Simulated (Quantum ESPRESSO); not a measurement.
# TiO (P-6m2) in Quantum ESPRESSO: reference runs

Reference runs on TiO: the cell as given and a disturbed copy.

Everything below comes from runs of Quantum ESPRESSO 7.5. Logs are shortened: lines on timing, memory, paths and dates and some standing lists are left out, and cuts for length are marked.

## 1. The crystal as given

It takes space group P-6m2 (No. 187, hexagonal). Conventional cell: a = 3.031 Å, b = 3.031 Å, c = 3.238 Å, α = 90.00°, β = 90.00°, γ = 120.00°. Ti (site symmetry -6m2) has 6 O at 2.38 Å as nearest neighbours. O (site symmetry -6m2) is surrounded by 6 Ti at 2.38 Å.

## 2. Single point, PBEsol

Contents of pw.in:

```
&CONTROL
  calculation = 'scf'
  prefix = 'pwscf'
  outdir = './tmp'
  pseudo_dir = './pseudo'
  tprnfor = .true.
  tstress = .true.
  disk_io = 'low'
/
&SYSTEM
  ibrav = 0
  celldm(1) = 8
  nat = 2
  ntyp = 2
  ecutwfc = 45
  ecutrho = 360
  nbnd = 15
  occupations = 'smearing'
  smearing = 'fd'
  degauss = 0.00367493
/
&ELECTRONS
  conv_thr = 4d-10
  electron_maxstep = 120
  mixing_beta = 0.5
/
ATOMIC_SPECIES
Ti    47.8670 ti_pbesol_v1.4.uspp.F.UPF
O     15.9990 o_pbesol_v1.2.uspp.F.UPF
CELL_PARAMETERS alat
  0.7159699854676   0.0000000000000   0.0000000000000
 -0.3579849927338   0.6200481957690   0.0000000000000
  0.0000000000000   0.0000000000000   0.7647957842126
ATOMIC_POSITIONS crystal
Ti     0.6666666667    0.3333333333    0.0000000000
O      0.0000000000    0.0000000000    0.5000000000
K_POINTS automatic
10 10 8 0 0 0
```

Contents of pp_density.in:

```
&INPUTPP
  prefix = 'pwscf'
  outdir = './tmp'
  filplot = 'density.dat'
  plot_num = 0
/
&PLOT
  nfile = 1
  filepp(1) = 'density.dat'
  iflag = 3
  output_format = 6
  fileout = 'density.cube'
/
```

Contents of pp_potential.in:

```
&INPUTPP
  prefix = 'pwscf'
  outdir = './tmp'
  filplot = 'potential.dat'
  plot_num = 11
/
&PLOT
  nfile = 1
  filepp(1) = 'potential.dat'
  iflag = 3
  output_format = 6
  fileout = 'potential.cube'
/
```

Potentials or basis: GBRV 1.5 PBEsol.

The run is started by

```
$ OMP_NUM_THREADS=1 mpirun -n 2 pw.x -nk 2 -in pw.in > pw.out
$ OMP_NUM_THREADS=1 mpirun -n 1 pp.x -in pp_density.in > pp_density.out
$ OMP_NUM_THREADS=1 mpirun -n 1 pp.x -in pp_potential.in > pp_potential.out
```

pw.out:

```text
This program is part of the open-source Quantum ESPRESSO suite
     for quantum simulation of materials; please cite
[... 13 lines left out ...]
     --------------------
     sticks:   dense  smooth     PW     G-vecs:    dense   smooth      PW
     Sum         817     421    121                20065     7071    1251

     Using Slab Decomposition

     bravais-lattice index     =            0
     lattice parameter (alat)  =       8.0000  a.u.
     unit-cell volume          =     173.8344 (a.u.)^3
     number of atoms/cell      =            2
     number of atomic types    =            2
     number of electrons       =        18.00
     number of Kohn-Sham states=           15
     kinetic-energy cutoff     =      45.0000  Ry
     charge density cutoff     =     360.0000  Ry
     scf convergence threshold =      4.0E-10
     mixing beta               =       0.5000
     number of iterations used =            8  plain     mixing
     Exchange-correlation= SLA  PW   PSX  PSC
                           (   1   4  10   8   0   0   0)

     celldm(1)=   8.000000  celldm(2)=   0.000000  celldm(3)=   0.000000
     celldm(4)=   0.000000  celldm(5)=   0.000000  celldm(6)=   0.000000

     crystal axes: (cart. coord. in units of alat)
               a(1) = (   0.715970   0.000000   0.000000 )
               a(2) = (  -0.357985   0.620048   0.000000 )
               a(3) = (   0.000000   0.000000   0.764796 )

     reciprocal axes: (cart. coord. in units 2 pi/alat)
               b(1) = (  1.396707  0.806389 -0.000000 )
               b(2) = (  0.000000  1.612778  0.000000 )
               b(3) = (  0.000000 -0.000000  1.307539 )

     PseudoPot. # 1 for Ti read from file:
     ti_pbesol_v1.4.uspp.F.UPF
     Pseudo is Ultrasoft + core correction, Zval = 12.0
     Generated by new atomic code, or converted to UPF format
     Using radial grid of  851 points,  6 beta functions with:
                l(1) =   0
                l(2) =   0
                l(3) =   1
                l(4) =   1
                l(5) =   2
                l(6) =   2
     Q(r) pseudized with  6 coefficients,  rinner =    1.000   1.000   1.000
                                                       1.000   1.000

     PseudoPot. # 2 for O  read from file:
     o_pbesol_v1.2.uspp.F.UPF
     Pseudo is Ultrasoft + core correction, Zval =  6.0
     Generated by new atomic code, or converted to UPF format
     Using radial grid of  737 points,  5 beta functions with:
                l(1) =   0
                l(2) =   0
                l(3) =   1
                l(4) =   1
                l(5) =   2
     Q(r) pseudized with  8 coefficients,  rinner =    0.900   0.900   0.900
                                                       0.900   0.900

     atomic species   valence    mass     pseudopotential
     Ti               12.00    47.86700     Ti( 1.00)
     O                 6.00    15.99900     O ( 1.00)

     12 Sym. Ops. (no inversion) found

   Cartesian axes

     site n.     atom                  positions (alat units)
         1        Ti     tau(   1) = (   0.3579850   0.2066827   0.0000000  )
         2        O      tau(   2) = (   0.0000000   0.0000000   0.3823979  )

     number of k points=    70  Fermi-Dirac smearing, width (Ry)=  0.0037
                       cart. coord. in units 2pi/alat
        k(    1) = (   0.0000000   0.0000000   0.0000000), wk =   0.0025000
        k(    2) = (   0.0000000   0.0000000   0.1634423), wk =   0.0050000
        k(    3) = (   0.0000000   0.0000000   0.3268846), wk =   0.0050000
        k(    4) = (   0.0000000   0.0000000   0.4903270), wk =   0.0050000
        k(    5) = (   0.0000000   0.0000000  -0.6537693), wk =   0.0025000
        k(    6) = (   0.0000000   0.1612778   0.0000000), wk =   0.0150000
[... 62 lines left out ...]
        k(   69) = (   0.4190120   0.7257500   0.4903270), wk =   0.0300000
        k(   70) = (   0.4190120   0.7257500  -0.6537693), wk =   0.0150000

     Dense  grid:    20065 G-vectors     FFT dimensions: (  36,  36,  40)

     Smooth grid:     7071 G-vectors     FFT dimensions: (  25,  25,  27)

     Check: negative core charge=   -0.000013

     Initial potential from superposition of free atoms

     starting charge      17.0000, renormalised to      18.0000

     negative rho (up, down):  7.325E-04 0.000E+00
     Starting wfcs are   14 randomized atomic wfcs +    1 random wfcs

     Self-consistent Calculation

     iteration #  1     ecut=    45.00 Ry     beta= 0.50
     Davidson diagonalization with overlap
     ethr =  1.00E-02,  avg # of iterations =  3.8

     negative rho (up, down):  7.017E-04 0.000E+00

     total energy              =    -151.46229563 Ry
     estimated scf accuracy    <       0.22973507 Ry

     iteration #  2     ecut=    45.00 Ry     beta= 0.50
     Davidson diagonalization with overlap
     ethr =  1.28E-03,  avg # of iterations =  2.0

     negative rho (up, down):  6.153E-04 0.000E+00

     total energy              =    -151.49955896 Ry
     estimated scf accuracy    <       0.05721071 Ry

     iteration #  3     ecut=    45.00 Ry     beta= 0.50
     Davidson diagonalization with overlap
     ethr =  3.18E-04,  avg # of iterations =  2.0

     negative rho (up, down):  5.905E-04 0.000E+00

     total energy              =    -151.51508336 Ry
     estimated scf accuracy    <       0.04202383 Ry

     iteration #  4     ecut=    45.00 Ry     beta= 0.50
     Davidson diagonalization with overlap
     ethr =  2.33E-04,  avg # of iterations =  1.1
[... 28 lines left out ...]
     negative rho (up, down):  5.226E-04 0.000E+00

     total energy              =    -151.52043781 Ry
     estimated scf accuracy    <       0.00000006 Ry

     iteration #  8     ecut=    45.00 Ry     beta= 0.50
     Davidson diagonalization with overlap
     ethr =  3.40E-10,  avg # of iterations =  2.0

     negative rho (up, down):  5.226E-04 0.000E+00

     total energy              =    -151.52043783 Ry
     estimated scf accuracy    <          9.7E-09 Ry

     iteration #  9     ecut=    45.00 Ry     beta= 0.50
     Davidson diagonalization with overlap
     ethr =  5.39E-11,  avg # of iterations =  2.0

     negative rho (up, down):  5.226E-04 0.000E+00

     End of self-consistent calculation

          k = 0.0000 0.0000 0.0000 (   889 PWs)   bands (ev):

   -46.0738 -22.4660 -22.1376 -22.1376  -7.8423   7.2378   7.8693   7.8693
     9.3334  12.2436  12.7112  12.7112  13.1511  13.1511  23.9969

          k = 0.0000 0.0000 0.1634 (   889 PWs)   bands (ev):

   -46.0720 -22.4902 -22.1360 -22.1360  -7.7698   6.5283   7.9040   7.9040
     9.9439  12.4465  12.4465  12.6466  13.2979  13.2979  23.1958

          k = 0.0000 0.0000 0.3269 (   889 PWs)   bands (ev):

   -46.0678 -22.5482 -22.1322 -22.1322  -7.5901   5.4334   7.9866   7.9866
    10.8320  12.0861  12.0861  13.3678  13.3678  13.7378  21.2996

          k = 0.0000 0.0000 0.4903 (   877 PWs)   bands (ev):

   -46.0635 -22.6056 -22.1283 -22.1283  -7.4033   4.6209   8.0667   8.0667
    11.5092  11.8607  11.8607  13.2973  13.2973  15.2599  19.1570

          k = 0.0000 0.0000-0.6538 (   866 PWs)   bands (ev):

   -46.0617 -22.6291 -22.1267 -22.1267  -7.3236   4.3243   8.0986   8.0986
    11.7725  11.7932  11.7932  13.2415  13.2415  16.8929  17.2937

          k = 0.0000 0.1613 0.0000 (   883 PWs)   bands (ev):

   -46.0691 -22.4612 -22.1730 -22.1454  -7.7721   7.1749   7.4302   7.8755
     9.5348  12.4305  12.7915  12.8346  13.1169  13.2121  23.9898
[... 76 lines left out ...]
          k = 0.0000 0.6451 0.1634 (   899 PWs)   bands (ev):

   -46.0272 -22.4619 -22.4394 -22.2096  -7.1360   5.1806   6.5752   7.7518
    10.2944  12.7114  12.9667  13.5208  13.7679  15.9905  20.9398

          k = 0.0000 0.6451 0.3269 (   887 PWs)   bands (ev):

   -46.0233 -22.4874 -22.4498 -22.2049  -7.1079   5.3332   6.2693   7.5161
    10.5665  12.5203  13.2577  13.4943  13.8548  16.8135  20.9010

          k = 0.0000 0.6451 0.4903 (   882 PWs)   bands (ev):

   -46.0194 -22.5331 -22.4396 -22.2001  -7.0804   5.4760   6.0007   7.3017
    10.7708  12.5765  13.4292  13.5144  13.9600  17.4234  21.0550

          k = 0.0000 0.6451-0.6538 (   888 PWs)   bands (ev):

   -46.0178 -22.5521 -22.4353 -22.1981  -7.0692   5.5359   5.8926   7.2179
    10.8474  12.6412  13.4001  13.6080  14.0130  17.6236  21.2115

          k = 0.0000-0.8064 0.0000 (   880 PWs)   bands (ev):

   -46.0240 -22.4995 -22.4158 -22.2193  -7.0699   4.9063   6.6725   7.8481
    10.0714  12.8049  13.1866  13.5292  13.8821  16.0515  20.1614

          k = 0.0000-0.8064 0.1634 (   890 PWs)   bands (ev):

   -46.0224 -22.4948 -22.4347 -22.2173  -7.0651   4.9754   6.5561   7.7287
    10.2220  12.8077  12.9804  13.7311  13.8983  16.4415  20.1061

          k = 0.0000-0.8064 0.3269 (   898 PWs)   bands (ev):

   -46.0186 -22.4846 -22.4789 -22.2125  -7.0539   5.1508   6.2852   7.4658
    10.5345  12.5306  13.3819  13.7554  13.9421  17.1873  20.1263

          k = 0.0000-0.8064 0.4903 (   890 PWs)   bands (ev):

   -46.0147 -22.5253 -22.4718 -22.2076  -7.0436   5.3819   5.9683   7.2306
    10.7958  12.5773  13.6476  13.7417  14.0125  17.6247  20.6176

          k = 0.0000-0.8064-0.6538 (   892 PWs)   bands (ev):

   -46.0131 -22.5439 -22.4671 -22.2056  -7.0396   5.6280   5.6860   7.1396
    10.9028  12.6494  13.5893  13.8532  14.0770  17.7134  21.5972

          k = 0.1397 0.2419 0.0000 (   880 PWs)   bands (ev):

   -46.0605 -22.4525 -22.2341 -22.1622  -7.6436   6.8170   7.0675   7.8486
     9.8713  12.2494  12.9782  13.0220  13.3415  13.4657  23.8928

          k = 0.1397 0.2419 0.1634 (   881 PWs)   bands (ev):

   -46.0588 -22.4754 -22.2315 -22.1605  -7.5881   6.4922   6.9893   7.8456
    10.2271  12.2281  12.6747  12.9885  13.3303  14.0957  23.2543

          k = 0.1397 0.2419 0.3269 (   880 PWs)   bands (ev):

   -46.0546 -22.5302 -22.2254 -22.1563  -7.4518   5.6483   7.1544   7.8256
    10.7846  12.1027  12.4426  12.9569  13.5046  15.0567  21.5734

          k = 0.1397 0.2419 0.4903 (   885 PWs)   bands (ev):

   -46.0504 -22.5842 -22.2196 -22.1522  -7.3119   4.9745   7.3329   7.7996
    11.0518  12.1608  12.4075  12.8987  13.5266  16.2997  19.7411

          k = 0.1397 0.2419-0.6538 (   894 PWs)   bands (ev):

   -46.0487 -22.6064 -22.2171 -22.1505  -7.2527   4.7252   7.4049   7.7893
    11.0912  12.2241  12.4783  12.8366  13.5044  17.4168  18.4041

          k = 0.1397 0.4032 0.0000 (   885 PWs)   bands (ev):
[... 154 lines left out ...]
          k = 0.4190 0.7258 0.1634 (   902 PWs)   bands (ev):

   -46.0171 -22.4290 -22.4167 -22.3442  -6.9918   5.6885   6.3300   6.5592
    11.3967  12.2908  12.4703  12.9600  14.1171  18.8986  20.9115

          k = 0.4190 0.7258 0.3269 (   898 PWs)   bands (ev):

   -46.0133 -22.4730 -22.4068 -22.3369  -6.9954   5.7700   6.1482   6.4310
    11.3189  12.6005  13.0390  13.2033  13.9534  18.8584  20.7984

          k = 0.4190 0.7258 0.4903 (   880 PWs)   bands (ev):

   -46.0095 -22.5168 -22.3969 -22.3296  -6.9993   5.6496   5.8714   6.6761
    11.3262  12.7578  13.2574  13.8139  13.9157  18.6124  20.6938

          k = 0.4190 0.7258-0.6538 (   878 PWs)   bands (ev):

   -46.0079 -22.5349 -22.3928 -22.3265  -7.0010   5.5845   5.7531   6.8164
    11.3374  12.7689  13.3787  13.9046  14.1135  18.4522  20.7299

     the Fermi energy is    11.6874 ev

!    total energy              =    -151.52043783 Ry
     estimated scf accuracy    <          2.9E-10 Ry
     smearing contrib. (-TS)   =      -0.00007199 Ry
     internal energy E=F+TS    =    -151.52036584 Ry

     The total energy is F=E-TS. E is the sum of the following terms:
     one-electron contribution =     -46.69625995 Ry
     hartree contribution      =      30.88818294 Ry
     xc contribution           =     -24.86381566 Ry
     ewald contribution        =    -110.84847317 Ry

     convergence has been achieved in   9 iterations

     negative rho (up, down):  5.226E-04 0.000E+00

     Forces acting on atoms (cartesian axes, Ry/au):

     atom    1 type  1   force =     0.00000000    0.00000000    0.00000000
     atom    2 type  2   force =    -0.00000000   -0.00000000    0.00000000

     Total force =     0.000000     Total SCF correction =     0.000000

     Computing stress (Cartesian axis) and pressure

     negative rho (up, down):  5.226E-04 0.000E+00
          total   stress  (Ry/bohr**3)                   (kbar)     P=     -403.97
  -0.00229471  -0.00000000   0.00000000         -337.56       -0.00        0.00
   0.00000000  -0.00229471   0.00000000            0.00     -337.56        0.00
   0.00000000   0.00000000  -0.00364900            0.00        0.00     -536.79

=------------------------------------------------------------------------------=
   JOB DONE.
=------------------------------------------------------------------------------=
```

Run time: 12 s. Hardware: 2 MPI ranks of Intel Xeon Platinum 8259CL at 2.50GHz (Skylake/Cascade Lake), shared host; peak memory 0.18 GiB.

Results:

```
Free energy            : -2061.5406 eV
Pressure               : -40.4 GPa
Band gap on the k mesh : none (metal or under the smearing width)
```

Caveat: the pressure on the cell as given is tens of GPa; semilocal functionals often make such compounds metallic where correlation or magnetic order opens a gap, which also shifts bond lengths.

(Part 1 of 2 ends here.)
